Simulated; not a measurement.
# NbB: pressure against volume

NbB, Cmcm, a = 3.299 Å, b = 8.743 Å, c = 3.167 Å. The structure is a COD entry; whether it is the stable form wasn't checked. The program: r2SCAN, PAW, 500 eV, Γ-centred 14×14×14 mesh on 4 atoms, Gaussian smearing 0.10 eV; no spin polarisation. Shape and atoms are relaxed at each volume; pressure is positive in compression.

```
V (Å³/atom) P (GPa)
     10.732    19.08
     11.074     8.82
     11.417     0.01
     11.759        ?
     12.102   -14.02
```

**Question.** Take V0 = 11.417 Å³/atom, count pressures from its P0 = 0.01 GPa, fit the third-order Birch–Murnaghan form to the other rows, and predict the missing pressure.

**Answer.** With the Eulerian strain f = ½[(V0/V)^(2/3) − 1] and y = (P − P0)/[3f(1 + 2f)^(5/2)], the form is the line y = B0 + 1.5 B0 (B0′ − 4) f. Rows (f, y): 0.02106, 272.3; 0.01027, 271.8; -0.01905, 270.5. Means f = 0.004093, y = 271.53; Σ(Δf)² = 0.0008616, ΣΔfΔy = 0.03857; the slope is their ratio. y = 271.4 + 44.76 f GPa, so B0 = 271.4 GPa and B0′ = 4 + 2 × (44.76)/(3 × 271.4) = 4.11. At V = 11.759, f = -0.00974, y = 270.96 and P = -7.53 GPa. The run gave -7.55 GPa, so the fit is 0.02 GPa too high, a small miss on the scale of the series.

Cost: 5 runs of about 10 core-minutes in all, on Intel Xeon 6975P-C (Granite Rapids) (shared hosts).